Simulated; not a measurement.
## Does relaxation matter for the field gradients of BeSe with Cs replacing Be?

Start: a supercell of BeSe (zinc blende type, F-43m) built from a structure deposited in the COD, with all atoms left at the host's positions.

Space group F-43m (No. 216); a = 15.2100 Å.

```
site  Wyckoff  site symmetry       x       y       z
  Cs       4a           -43m  0.0000  0.0000  0.0000
 Be2      48h            ..m  0.1667  0.0000  0.1667
 Be5      16e            .3m  0.3333  0.8333  0.1667
 Be9      16e            .3m  0.6667  0.6667  0.3333
Be15      24f           2.mm  0.5000  0.6667  0.5000
Se28      16e            .3m  0.0833  0.9167  0.0833
Se29      24g           2.mm  0.2500  0.9167  0.2500
Se33      48h            ..m  0.5833  0.7500  0.4167
Se41      16e            .3m  0.4167  0.5833  0.4167
Se54       4c           -43m  0.7500  0.2500  0.7500
```

One atom of each set is listed; the run and its k-mesh use a cell of 54 atoms with edges of 10.76, 10.76, 10.76 Å.

Level of theory: DFT, PBE, plane waves and PAW, scalar-relativistic, 420 eV cutoff, Γ-centred 2×2×2 k-points, Fermi–Dirac smearing 0.01 eV, cell charge -1.

The largest force at the start is 14 eV/Å. Relaxing the ions at fixed cell moves them by 0.643 Å at most (atom 28, Se) and 0.177 Å rms.

```csv
site,moved (Å),first shell before,first shell after,V_zz before (10²¹ V/m²),η before
Cs,0.000,4 Se at 2.20 Å,4 Se at 2.84 Å,0.00,–
Be2,0.040,4 Se at 2.20 Å,4 Se at 2.10–2.19 Å,-0.091,0.20
Be5,0.015,4 Se at 2.20 Å,4 Se at 2.21–2.22 Å,0.036,0.00
Se28,0.643,"1 Cs at 2.20 Å, 3 Be at 2.20 Å",3 Be at 2.10 Å,-11.83,0.00
Se29,0.044,4 Be at 2.20 Å,4 Be at 2.14–2.22 Å,-1.70,0.16
Se33,0.008,4 Be at 2.20 Å,4 Be at 2.19–2.20 Å,-0.85,0.36
Se41,0.004,4 Be at 2.20 Å,4 Be at 2.20–2.21 Å,-0.58,0.00
```

Problem. How do the gradients change?

Solution. 

```csv
site,V_zz after,η after,change of V_zz
Cs,0.00,–,0.00
Be2,0.15,0.18,–
Be5,0.054,0.00,+0.02
Se28,-26.8,0.00,-14.95
Se29,-8.19,0.01,-6.49
Se33,-1.00,0.68,-0.15
Se41,-0.64,0.00,-0.06
```

The largest change of V_zz along a kept axis is on Se28, from -11.83 to -26.8. Where |V_zz| stays above 0.1 and the axes keep their order, η moves most on Se33, from 0.36 to 0.68. On Be2 the largest principal value lies along another axis in the second run, so the two V_zz can't be compared directly. Other sites with |V_zz| of 0.02 or less aren't listed.

The defect repeats with the cell of 54 atoms, so it feels its images: sites between two images don't show the values beside a lone defect, and zeros or small values of η there can come from the images' arrangement. A uniform background compensates the cell's charge.
Before: Without spin–orbit coupling (the program notes it for Cs) the gradients can shift by some per cent, and by up to a factor of two, as the program warns. With a gap of 0.9 eV on this mesh, small gradients can still move by 0.1 × 10²¹ V/m² or more as the k-mesh gets denser. The cell keeps the host's lattice, where the PBE pressure is 13 GPa (in a charged cell this depends on the convention for the mean potential). The neighbours have not yet relaxed around the defect (largest force 14 eV/Å), so the values at and beside it are those of a strained start, not of the defect in a real crystal.
After: The relaxation keeps the site symmetry -43m of the start, so the impurity can't leave its site; a start off the site could end lower. The cell keeps the host's lattice, where the PBE pressure is 10 GPa (in a charged cell this depends on the convention for the mean potential).

Run times: of two timed runs behind this (inputs of 54 atoms), the shorter took 1.8 min of wall time and the longer 6.9 min, on one thread of Arm Neoverse V2. Launch command: `dft run input.yaml --threads 1 --pin off --max-ram 3072MiB --backend cpu --events-out ev --progress --plain --runs-dir out`. The machines were shared, and the program was a development build.
